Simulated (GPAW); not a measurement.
Wanted: an ASE script for a GPAW 26.7.0 run.

```
Task                : relaxation of cell and atoms
Functional          : revPBE
Dispersion          : D3
Potentials or basis : the program's PAW data sets (release 1.2.1) made for this functional
Cutoff              : 600 eV
Basis               : pw
k mesh              : 5 × 5 × 3
Occupations         : fermi-dirac, width 0.05 eV
Spin                : no spin polarisation
Target pressure     : 2 GPa
Maxiter             : 150
Optimizer           : LBFGS
Fmax                : 0.01 eV/Å
Max steps           : 40
Target pressure     : 2 GPa
```

The structure of CdSe (Cadmoselite) lies in CdSe.cif:

```cif
data_CdSe
_cell_length_a 4.30000000
_cell_length_b 4.30000000
_cell_length_c 7.02000000
_cell_angle_alpha 90.00000000
_cell_angle_beta 90.00000000
_cell_angle_gamma 120.00000000
_space_group_name_H-M_alt 'P1'
_space_group_name_Hall 'P 1'
_space_group_IT_number 1
loop_
_space_group_symop_operation_xyz
'x,y,z'
loop_
_atom_site_label
_atom_site_type_symbol
_atom_site_symmetry_multiplicity
_atom_site_Wyckoff_symbol
_atom_site_fract_x
_atom_site_fract_y
_atom_site_fract_z
_atom_site_occupancy
Cd1 Cd 1 a 0.6666666667 0.3333333333 0.5000000000 1
Cd2 Cd 1 a 0.3333333333 0.6666666667 0.0000000000 1
Se1 Se 1 a 0.6666666667 0.3333333333 0.8850000000 1
Se2 Se 1 a 0.3333333333 0.6666666667 0.3850000000 1
```

These files were run (other wordings do the same):

run.py

```python
from ase.calculators.mixing import SumCalculator
from ase.filters import FrechetCellFilter
from ase.io import read, write
from ase.optimize import LBFGS
from ase.units import GPa
from dftd3.ase import DFTD3
from gpaw import GPAW, PW

atoms = read('CdSe.cif')

calc = GPAW(mode=PW(600),
            xc='revPBE',
            kpts={'size': (5, 5, 3), 'gamma': True},
            occupations={'name': 'fermi-dirac', 'width': 0.05},
            nbands=31,
            convergence={'density': 1e-05, 'energy': 1e-05},
            maxiter=150,
            txt='gpaw.txt')
atoms.calc = SumCalculator([calc, DFTD3(method='revpbe', damping='d3zero')])
opt = LBFGS(FrechetCellFilter(atoms, scalar_pressure=2 * GPa), trajectory='relax.traj', logfile='-')
done = opt.run(fmax=0.01, steps=40)
calc.write('gs.gpw')
write('result.traj', atoms)
print('Converged:', done)
print('Cell:', atoms.cell.cellpar().round(4))
print('Volume:', round(atoms.get_volume(), 4))
print(atoms.get_scaled_positions().round(5))
```

Potentials or basis: the program's PAW data sets (release 1.2.1) made for this functional, pw.

Run with:

```sh
$ OMP_NUM_THREADS=1 python run.py
```

It gave:

```json
{"Relaxed volume": "27.06 Å³/atom", "Relaxed cell": "a = 4.260 Å, b = 4.260 Å, c = 6.887 Å, α = 90.00°, β = 90.00°, γ = 120.00°", "Space group after relaxing (to 0.05 Å)": "P6_3mc (No. 186)", "Energy change on relaxing (the enthalpy is what falls)": "+1.5 meV/atom", "Ionic steps": "7", "Pressure after relaxing": "2.0 GPa", "Largest force after relaxing": "0.003 eV/Å", "Band gap on the k mesh": "0.89 eV, direct", "Dispersion energy per atom": "-0.491 eV"}
```

Caveat: the real-space grid changes only in steps as the cell moves.

Wall time 95 s on 1 thread of Intel(R) Xeon(R) Platinum 8488C (Sapphire Rapids) (shared host), peak memory 0.25 GiB.
